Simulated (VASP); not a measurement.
Here is a VASP 6.6.1 calculation.

Contents of INCAR:

```
SYSTEM = GaP
PREC     = Accurate       ! precision mode
ENCUT    = 600            ! plane-wave cutoff, eV
EDIFF    = 1E-6           ! SCF threshold, eV
ISMEAR   = -1             ! smearing method
SIGMA    = 0.05           ! smearing width, eV
LREAL    = .FALSE.        ! projectors in reciprocal space
LASPH    = .TRUE.         ! aspherical terms in the spheres
NELM     = 100            ! most SCF steps
ALGO     = Fast           ! electronic algorithm
ISIF     = 3              ! what is computed and relaxed
LWAVE    = .FALSE.        ! write WAVECAR
LCHARG   = .FALSE.        ! write CHGCAR
GGA      = B5             ! functional
ALDAX    = 1.0          
AGGAX    = 1.0          
AGGAC    = 1.0          
ALDAC    = 0.0          
IVDW     = 13             ! dispersion correction
VDW_S6   = 1.0          
VDW_S8   = 2.34076671   
VDW_A1   = 0.44488865   
VDW_A2   = 4.0933009    
IBRION   = 2              ! ionic algorithm
NSW      = 40             ! ionic steps
EDIFFG   = -0.01          ! ionic threshold
```

Contents of KPOINTS:

```
regular mesh
0
G
  8 8 4
  0 0 0
```

The input POSCAR:

```
GaP
1.0
    3.8417188846      0.0000000000      0.0000000000
   -1.9208594423      3.3270261483      0.0000000000
    0.0000000000      0.0000000000      6.3329327300
Ga P
2 2
Direct
    0.3333333333      0.6666666667      0.0000544900
    0.6666666667      0.3333333333      0.5000544900
    0.3333333333      0.6666666667      0.3739455100
    0.6666666667      0.3333333333      0.8739455100
```

Potentials or basis: VASP PAW PBE potentials, release 64 (Ga_d, P).

The run is started by

```console
$ cat potpaw_PBE.64/Ga_d/POTCAR potpaw_PBE.64/P/POTCAR > POTCAR
$ mpirun -np 1 vasp_std > vasp.out
```

Problem. Estimate the relaxed cell.

Solution. a = 3.835 Å, b = 3.835 Å, c = 6.337 Å, α = 90.00°, β = 90.00°, γ = 120.00°.

Problem. Estimate the space group after relaxing (to 0.05 Å).

Solution. P6_3mc (No. 186).

Final structure:
```
Ga P
1.0
     3.83546    0.00000    0.00000
    -1.91773    3.32160    0.00000
     0.00000    0.00000    6.33717
Ga P
2 2
Direct
  0.33333 0.66667 0.00043
  0.66667 0.33333 0.50043
  0.33333 0.66667 0.37357
  0.66667 0.33333 0.87357
```

Timing: the BLYP+D4 cell relaxation behind this (4 atoms in its input) took 3 min (wall time) on one MPI rank of Intel Xeon 6975P-C (Granite Rapids). The host was shared, so the time is rough.
